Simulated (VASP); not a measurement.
HfOs under changes of volume

One of the cells (17.330 Å³/atom); the others are scaled copies at fixed shape and fractional positions:

```
Os Hf
1.0
     3.26045    0.00000    0.00000
     0.00000    3.26045    0.00000
     0.00000    0.00000    3.26045
Os Hf
1 1
Direct
  0.50000 0.50000 0.50000
  0.00000 0.00000 0.00000
```

```yaml
Program: VASP 6.6.1
Functional: r2SCAN
Potentials_or_basis: VASP PAW PBE potentials, release 64 (Os, Hf_pv)
Cutoff: 520 eV
k_mesh: 8 × 8 × 8
Occupations: fermi-dirac, width 0.05 eV
Spin: no spin polarisation
```

| volume (Å³/atom) | energy over the lowest point (meV/atom) | pressure (GPa) |
| --- | --- | --- |
| 15.971 | 46.20 | 17.1 |
| 16.311 | 16.87 | 10.7 |
| 16.651 | 0.31 | 5.0 |
| 17.330 | 0.00 | -4.6 |
| 17.670 | 13.95 | -8.6 |
| 18.010 | ? | ? |

Question: What does the run at 18.010 Å³/atom give?

Answer: Energy over the lowest point 36.03 meV/atom; pressure -12.3 GPa.

Worked out: A Birch-Murnaghan fit of order 3 (a polynomial in V^(-2/3)) to the other rows has its minimum at 16.99 Å³/atom with B0 = V·E''(V) = 239 GPa and B' = 4.7. It gives 35.96 meV/atom at 18.010 Å³/atom, against the run's 36.03, and -dE/dV = -12.1 GPa, against -12.3.

Energies are extrapolated to zero smearing.

Caveats: the PAW data sets were made with another functional, which shifts forces and pressure a little.

Run times: 6 timed runs behind this (r2SCAN equation of state; inputs of 2 atoms) took 30 to 73 s of wall time each (median 34 s), on one MPI rank of Intel Xeon Platinum 8488C (Sapphire Rapids). Launch command: `mpirun -np 1 vasp_std > vasp.out`. The hosts were shared with other jobs.
